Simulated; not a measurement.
# What is wrong with this input? (Ti$_{2}$O$_{3}$)

Someone meant to compute Ti$_{2}$O$_{3}$ with PBE, plane waves and PAW and wrote this input.

```yaml
crystal:
  lattice:
    - [4.8651039726, 2.8088690882, 8.5932117231]
    - [-4.8651039726, 2.8088690882, 8.5932117231]
    - [0.0, -5.6177381764, 8.5932117231]
  atoms:
    - { symbol: Ti, position: [0.845, 0.845, 0.845] }
    - { symbol: Ti, position: [0.655, 0.655, 0.655] }
    - { symbol: Ti, position: [0.155, 0.155, 0.155] }
    - { symbol: Ti, position: [0.345, 0.345, 0.345] }
    - { symbol: O, position: [0.067, 0.433, 0.75] }
    - { symbol: O, position: [0.75, 0.067, 0.433] }
    - { symbol: O, position: [0.433, 0.75, 0.067] }
    - { symbol: O, position: [0.933, 0.567, 0.25] }
    - { symbol: O, position: [0.25, 0.933, 0.567] }
    - { symbol: O, position: [0.567, 0.25, 0.933] }
basis:
  ecutwfc: 420
kpoints:
  mp_grid: { grid: [3, 3, 3] }
hamiltonian:
  xc: pbe
scf:
  occupations: { method: gaussian, width: 0.1 }
  max_iter: 85
output:
  forces: true
  stress: true
  eigenvalues: true
```

Command:

```bash
dft run input.yaml --threads 2 --pin off --max-ram 5120MiB --backend cpu --events-out ev --progress --plain --runs-dir out
```

The program printed (HF is the Harris–Foulkes energy, dr2 the density residual in eV):

```text
Pseudopotential: Ti, paw, valence charge 12, recommended cutoff 420 eV (normal)
Pseudopotential: O, paw, valence charge 6, recommended cutoff 420 eV (normal)
Crystal: 10 atoms, lattice volume = 704.580 Å³
Basis set: ecut = 420 eV, 13733 PW (Γ), exchange–correlation on 144×144×144 points (8 copies of the dense FFT grid, shifted against one another)
Bands: 52, of which v1, the nominal top of the filled ones, is band 42 counted from 1 (41 counted from 0)
Symmetry: 12 space group operations
Space group: R-3c (ITA 167), of the structure as read, at distance tolerance 8.9e-5 Å
k-points: 6 of 27
Initial density: superposition of atomic densities, corrected by the library's trained network
SCF iter   1: HF=-13354.557411 eV  Δρ=4.85e-2  dr2=3.41e1
automatic band count: the SCF goes on with 62 bands, as 52 were too few: the levels above may hold too much charge
SCF iter   2: HF=-13368.819737 eV  Δρ=2.99e-1  dr2=1.32e3  recentre
SCF iter   3: HF=-13354.125769 eV  Δρ=3.74e-2  dr2=2.08e1
SCF iter   4: HF=-13353.814813 eV  Δρ=2.26e-2  dr2=7.33e0
   ...
SCF iter  20: HF=-13353.690286 eV  Δρ=8.43e-6  dr2=5.87e-7
SCF iter  21: HF=-13353.690286 eV  Δρ=4.00e-6  dr2=2.06e-7
SCF iter  22: F=-13353.690286 eV  HF=-13353.690286 eV  Δρ=1.16e-6  dr2=5.90e-9
SCF 1 converged in 22 iterations: F = -13353.690286 eV  dr2 = 5.90e-9
SCF converged after 22 iterations
Free energy (F): -13353.690286 eV
E sigma→0 (E₀):  -13353.486821 eV
Entropy (-TS):   -0.406930 eV (-40.693 meV/atom)
Fermi energy:    -2.616439 eV
--- Forces (eV/Å), atoms counted from 1 ---
  atom   1  Ti    -0.00000000     0.00000000    -0.06672554
  atom   2  Ti    -0.00000000    -0.00000000     0.06672554
  atom   3  Ti     0.00000000    -0.00000000     0.06672554
  atom   4  Ti     0.00000000     0.00000000    -0.06672554
  atom   5  O     -0.30892892    -0.00000000     0.00000000
  atom   6  O      0.15446446    -0.26754029    -0.00000000
  atom   7  O      0.15446446     0.26754029     0.00000000
  atom   8  O      0.30892892     0.00000000     0.00000000
  atom   9  O     -0.15446446     0.26754029     0.00000000
  atom  10  O     -0.15446446    -0.26754029    -0.00000000
--- Stress (GPa, compression-positive) ---
       -5.328557       0.000000       0.000000
        0.000000      -5.328557      -0.000000
        0.000000      -0.000000      -4.881070
  P = ⅓ Tr σ = -5.1794 GPa (-51.794 kbar)
```

Problem. The run converged, but its numbers aren't those of the intended crystal and state. Why?

Solution. The fault is lattice vectors in bohr read as angstrom. Every length is 1.89 times too long, so the atoms are nearly free. The cure is the vectors in angstrom.

Mended input, as a difference (which also takes the mesh and iteration limit of the reference run):

```diff
 crystal:
   lattice:
-    - [4.8651039726, 2.8088690882, 8.5932117231]
-    - [-4.8651039726, 2.8088690882, 8.5932117231]
-    - [0.0, -5.6177381764, 8.5932117231]
+    - [2.5745011249, 1.4863889175, 4.54733]
+    - [-2.5745011249, 1.4863889175, 4.54733]
+    - [0.0, -2.972777835, 4.54733]
 kpoints:
-  mp_grid: { grid: [3, 3, 3] }
+  mp_grid: { grid: [12, 12, 12] }
 scf:
-  max_iter: 85
```

With the mended input the run converges and gives a pressure of 1.08 GPa, a largest force of 0.205 eV/Å, no gap. The faulty run's energy lay 6.38 eV per atom higher.

The mended run took 35 s on 2 threads of Intel(R) Xeon(R) Processor @ 2.70GHz (shared host), peak memory 0.93 GiB.